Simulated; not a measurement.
Bi2Se3 (Paraguanajuatite):

```xyz
5
Lattice="2.0715 1.1960 9.5453 -2.0715 1.1960 9.5453 0.0000 -2.3920 9.5453" Properties=species:S:1:pos:R:3 pbc="T T T"
Bi    0.0000    0.0000   17.1587
Bi    0.0000    0.0000   11.4773
Se    0.0000    0.0000   22.5738
Se    0.0000    0.0000    6.0622
Se    0.0000    0.0000    0.0000
```

Base run:

```yaml
Program: an electronic-structure code
Functional: revPBE
Potentials_or_basis: all-electron LAPW, scalar-relativistic
Cutoff: 207 eV (chosen from the basis error)
Basis_error_allowed: 0.002 eV/atom
k_mesh: 8 × 8 × 8
Occupations: fermi-dirac, width 0.05 eV
Spin: no spin polarisation
```

Its results: band gap on the k mesh 0.27 eV, direct; pressure 3.8 GPa; largest force 0.161 eV/Å.

After a change of settings the same cell gave: band gap on the k mesh 0.27 eV, direct; pressure 6.3 GPa; largest force 0.306 eV/Å. Which change was it?
A. functional from revPBE to PBEsol
B. functional from revPBE to r2SCAN
C. functional from revPBE to BLYP
D. functional from revPBE to RPBE

C.

Caveats: spin-orbit coupling is left out, which as a rule narrows the gap of such compounds by several tenths of an eV.

Runs at the PBE level aren't shown here.

Cost: 6 timed runs behind this (inputs of 5 atoms) needed 31 to 60 s of wall time each (median 35 s), on 4 threads of AMD EPYC 7R43 (Zen 3). For example: revPBE band structure, 31 s; PBEsol band structure, 43 s. The times give a sense of scale, and aren't a controlled comparison. The hosts were shared with other jobs. The program was a development build.
